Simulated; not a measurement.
FeN: from the end of a run back to its start

We look at FeN: the coordinates of a database entry, unrelaxed (space group P6_3/mmc), with 4 atoms per cell. Forces or pressure are large there, so the entry is far from the computed equilibrium and may be faulty or of a sample under other conditions. Source: COD entry 1524693, which need not be the ambient phase.

```yaml
crystal:
  lattice:
    - [2.75700, 0.00000, 0.00000]
    - [-1.37850, 2.38763, 0.00000]
    - [0.00000, 0.00000, 4.42800]
  atoms:
    - { symbol: N, position: [0.33333, 0.66667, 0.25000] }
    - { symbol: N, position: [0.66667, 0.33333, 0.75000] }
    - { symbol: Fe, position: [0.00000, 0.00000, 0.00000] }
    - { symbol: Fe, position: [0.00000, 0.00000, 0.50000] }
```

Site labels below count the atoms in this order, from 1.

All numbers below come from a development build ahead of 0.2.0, DFT, r2SCAN, PAW, plane waves, scalar-relativistic.

| Setting | Value |
| --- | --- |
| Plane-wave cutoff | 500 eV |
| k-point mesh | 8×8×5 (Γ-centred) |
| Occupations | Fermi–Dirac smearing, 0.05 eV |
| Valence electrons | 42 |

Site moments are integrals over atomic spheres and don't add up to the total.

r2SCAN tends to overstate moments and magnetic energies in itinerant metals.

The mesh is too coarse to rank close states of a metal with certainty: differences of some tens of meV/atom may change, at times in sign.

“Plain SCF” means no search for lower states. Ends within 0.2 meV/atom and 0.1 μB count as one state.

One run gave this history:

```
iteration  Harris–Foulkes energy + 9740 (eV)  largest residual (eV)  M (μB)  absolute moment (μB)
        1                             0.7159               1.08e+01    3.12                  3.31
        2                             0.0332               2.30e+01    2.17                  2.76
        3                             0.5887               2.01e+00    2.91                  3.21
        4                             0.4608               5.84e-01    2.81                  3.13
        5                             0.2484               7.14e-01    2.50                  2.90
        6                             0.1496               4.61e-01    2.46                  2.83
        9                             0.0985               8.71e-02    2.10                  2.50
       11                            -0.0763               4.39e-02    1.73                  2.20
       14                            -0.1582               3.13e-02    1.53                  1.90
       16                            -0.2396               7.74e-03    1.28                  1.45
       19                            -0.2517               9.72e-03    1.30                  1.39
       21                            -0.2556               1.74e-04    1.28                  1.33
       24                            -0.2567               2.48e-05    1.24                  1.29
       26                            -0.2569               1.83e-05    1.25                  1.30
       29                            -0.2572               3.85e-06    1.23                  1.28
       31                            -0.2572               1.08e-07    1.22                  1.28
       34                            -0.2572               8.01e-09    1.22                  1.28
```

It ended magnetic with very unequal moments on like atoms, site moments Fe3 1.05, Fe4 0.04 μB, total 1.22 μB per cell, no gap on the k-mesh.

**Question.** These set-ups ended in different states. Which one gave the run above?
A. usual moments times 0.5, signs +-, plain SCF [Fe3 2.00, Fe4 -2.00 μB]
B. parallel moments scaled by 0.2, plain SCF [Fe3 0.80, Fe4 0.80 μB]
C. a moment on one site alone, plain SCF [Fe3 4.00 μB]

**Answer.** C. The others ended as follows, with energies against this run: “usual moments times 0.5, signs +-, plain SCF” antiferromagnetic, -54.1 meV/atom; “parallel moments scaled by 0.2, plain SCF” ferromagnetic, -21.5 meV/atom.

Timing: 3 timed runs behind this (inputs of 4 atoms) took 11 to 16 s of wall time each, on 2 threads (processor not recorded).
